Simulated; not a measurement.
**Structures of Hf₃N₂: which is lowest?**

Plane-wave DFT with scalar-relativistic PAW potentials, cutoff 500 eV, Γ-centred meshes chosen by cell and gap, Gaussian smearing with energies taken to zero width. Every cell was relaxed (cell and atoms) in a run of its own, within the symmetry of its start. Functional: r2SCAN.

Relaxed structures (starts from databases or built by putting these elements on another compound's sites):
A. R-3m, 5 atoms in the computed cell, a = 3.209 Å, c = 23.315 Å; sites (symmetry × multiplicity) Hf -3m × 3 + 3m × 6, N 3m × 6; start: database
B. R3m, 5 atoms in the computed cell, a = 3.185 Å, c = 23.742 Å; sites (symmetry × multiplicity) Hf 3m × 3 + 3m × 3 + 3m × 3, N 3m × 3 + 3m × 3; start: database

Q: Rank them by energy. Could pressure change the order?

A:
```csv
structure,group,E − E(lowest) (meV/atom),V (Å³/atom),gap on mesh (eV)
A,R-3m,0.0,13.86,0.00
B,R3m,107,13.90,0.00
```

A is lowest, 107 meV/atom under B. The lowest is also the densest of these, so pressure wouldn't bring one of the others in at first order. Other structures may lie lower than all of these, and vibrations aren't counted.

Spin-orbit coupling is left out, which matters for the bands of heavy elements.